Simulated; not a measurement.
Zn2SeS (P-4m2) at 2 levels of theory

One geometry, relaxed with PBE; plane waves with PAW potentials, scalar-relativistic. No spin polarisation. Gaps are the least over mesh and band path; pressure is positive in compression.

```cif
data_structure
_symmetry_space_group_name_H-M 'P-4m2'
_symmetry_Int_Tables_number 115
_cell_length_a 3.9503
_cell_length_b 3.9503
_cell_length_c 5.5867
_cell_angle_alpha 90.000
_cell_angle_beta 90.000
_cell_angle_gamma 90.000
_cell_volume 87.18
loop_
_atom_site_label
_atom_site_type_symbol
_atom_site_symmetry_multiplicity
_atom_site_Wyckoff_symbol
_atom_site_fract_x
_atom_site_fract_y
_atom_site_fract_z
_atom_site_occupancy
Zn1 Zn 2 g 0.50000 0.00000 0.76307 1
Se1 Se 1 d 0.00000 0.00000 0.50000 1
S1 S 1 b 0.50000 0.50000 0.00000 1
```

```
level  cutoff (eV)  k mesh  gap (eV)  pressure (GPa)
  PBE          420   8×8×6      1.48             0.0
```

Question: What comes out on the same cell with r2SCAN?

Answer:
| level | cutoff (eV) | k mesh | gap (eV) | pressure (GPa) |
| --- | --- | --- | --- | --- |
| r2SCAN | 500 | 8×8×6 | 2.03 | -2.2 |

It was relaxed from a Materials Project cell.

Wall times with 4 atoms in the input, where recorded: PBE cell relaxation, 53 s; PBE single point, 1.7 min; r2SCAN single point, 2.1 min. They ran on one thread of AMD EPYC 7R43 (Zen 3). This isn't a like-for-like benchmark. The hosts were shared, and the program was a development build.
